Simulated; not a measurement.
# HfMo2: levels along high-symmetry lines

```
CELL_PARAMETERS angstrom
0.00000 3.77750 3.77750
3.77750 0.00000 3.77750
3.77750 3.77750 0.00000
ATOMIC_POSITIONS crystal
Hf 0.50000 0.50000 0.50000
Hf 0.75000 0.75000 0.75000
Mo 0.12500 0.12500 0.12500
Mo 0.62500 0.12500 0.12500
Mo 0.12500 0.12500 0.62500
Mo 0.12500 0.62500 0.12500
```

Atoms are numbered in the order listed.

Conventional cell: a = 7.555 Å, b = 7.555 Å, c = 7.555 Å, α = 90.00°, β = 90.00°, γ = 90.00°. Around Hf (atom 1) lie 12 Mo at 3.13 Å and 4 Hf at 3.27 Å. Mo (atom 3) is surrounded by 6 Mo at 2.67 Å.

The cell is COD entry 1537907, as deposited and not checked against the literature; nothing was relaxed.

No spin–orbit coupling, which matters for the heavy atoms here.

Method: DFT, PBE, all-electron LAPW, scalar-relativistic.

Settings: a Γ-centred 8×8×8 k mesh, Fermi–Dirac smearing of 0.03 eV, basis error target 0.5 meV/atom, no spin polarisation.

Points in fractions of the reciprocal vectors of this cell: Γ (0, 0, 0), X (0.5, 0, 0.5), U (0.625, 0.25, 0.625), K (0.375, 0.375, 0.75), L (0.5, 0.5, 0.5), W (0.5, 0.25, 0.75). The path joins them by straight lines in the order Γ–X–U–K–Γ–L–W–X; legs that retrace an earlier one aren't tabulated. Energies are in eV from the Fermi level.

(1) Metal or insulator at this level of theory?

(2) Tabulate bands 100 to 105, counted from the lowest band of the run, along the path.

Results:

(1) No gap opens: metallic or semimetallic.

(2) 
```csv
k (1/Å),point,band 100,band 101,band 102,band 103,band 104,band 105
0.00,Γ,0.40,0.40,0.93,0.93,0.93,1.44
0.21,,0.16,0.16,0.91,0.91,0.91,1.39
0.42,,-0.35,-0.35,0.50,0.50,0.92,1.28
0.62,,-1.07,-0.96,-0.13,0.00,0.00,1.19
0.83,X,-1.18,-1.18,-1.18,-0.51,-0.51,1.48
0.91,,-1.23,-1.06,-1.01,-0.50,-0.42,1.31
0.98,,-1.27,-0.97,-0.85,-0.45,-0.21,1.11
1.05,,-1.34,-0.89,-0.74,-0.37,0.05,0.94
1.13,U,-1.28,-0.82,-0.67,-0.25,0.33,0.81
1.25,,-1.21,-0.79,-0.67,-0.21,0.34,0.71
1.38,,-1.07,-0.89,-0.53,-0.31,0.29,0.66
1.51,,-1.21,-0.79,-0.67,-0.21,0.34,0.71
1.63,K,-1.28,-0.82,-0.67,-0.25,0.33,0.81
1.86,,-0.88,-0.74,-0.48,0.34,0.57,0.78
2.08,,-0.39,-0.39,0.31,0.74,1.03,1.06
2.30,,0.05,0.11,0.90,0.96,1.02,1.39
2.52,Γ,0.40,0.40,0.93,0.93,0.93,1.44
2.70,,0.18,0.18,0.95,0.98,0.98,1.43
2.88,,-0.27,-0.27,0.79,1.05,1.05,1.38
3.06,,-0.77,-0.77,-0.11,1.19,1.19,1.48
3.24,L,-1.06,-1.06,-0.80,1.51,1.51,1.59
3.38,,-1.10,-1.02,-0.93,0.99,1.08,1.11
3.53,,-1.14,-0.99,-0.78,0.34,0.66,0.80
3.68,,-1.07,-0.89,-0.53,-0.31,0.29,0.66
3.83,W,-0.90,-0.89,-0.89,-0.18,-0.18,0.64
3.93,,-0.97,-0.91,-0.91,-0.18,-0.18,0.72
4.03,,-1.10,-0.95,-0.95,-0.25,-0.25,0.95
4.14,,-1.18,-1.02,-1.02,-0.41,-0.41,1.26
4.24,X,-1.18,-1.18,-1.18,-0.51,-0.51,1.48
```

Cost: the run behind this (6 atoms in its input) took 57 s on 2 threads (processor not recorded). The program was a development build.
